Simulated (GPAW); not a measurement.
Au:

```
Au
1.0
     2.90000    0.00000    0.00000
    -1.45000    2.51147    0.00000
     0.00000    0.00000    4.88000
Au
2
Direct
  0.66667 0.33333 0.25000
  0.33333 0.66667 0.75000
```

This isn't the form of Au at room conditions, which is fcc.

* Program: GPAW 26.7.0
* Task: relaxation of cell and atoms
* Functional: PBEsol
* Dispersion: D3(BJ)+ATM
* Potentials or basis: PAW data sets generated in the run's folder for this functional
* Cutoff: 600 eV
* Basis: pw
* k mesh: 9 × 9 × 5
* Occupations: fermi-dirac, width 0.05 eV
* Spin: no spin polarisation

At the start: pressure -8.5 GPa; volume 17.77 Å³/atom.

**Question.** How do energy, volume and symmetry change on relaxing?

**Answer.** Over 7 steps the energy falls by 25.4 meV/atom and the volume is 16.88 Å³/atom (-5.0 %); space group P6_3/mmc (No. 194, to 0.05 Å).

The path:
```
step  energy change (eV)  largest force (eV/Å)  pressure (GPa)  volume (Å³)
   1              0.0000                0.0000           -8.51        35.54
   2             -0.0312                0.0000           -5.47        34.83
   3             -0.0499                0.0000            0.69        33.64
   4             -0.0503                0.0000            0.02        33.76
   5             -0.0505                0.0000           -0.12        33.78
   6             -0.0508                0.0000           -0.16        33.78
   7             -0.0508                0.0000           -0.05        33.76
```

Final structure:
```
CELL_PARAMETERS angstrom
2.86039 0.00000 0.00000
-1.43019 2.47717 0.00000
0.00000 0.00000 4.76505
ATOMIC_POSITIONS crystal
Au 0.66667 0.33333 0.25000
Au 0.33333 0.66667 0.75000
```

Caveat: with this Au data set, volumes or pressures lay over 1.5 % or 2 GPa off other programs in two to four cells of ten; the real-space grid changes only in steps as the cell moves; pairwise dispersion overbinds metals, which lowers pressure and volume.

Cost: the GPAW run behind this (2 atoms in its input) needed 85 s of wall time on one thread of Intel Xeon 6975P-C (Granite Rapids). The host was shared with other jobs.
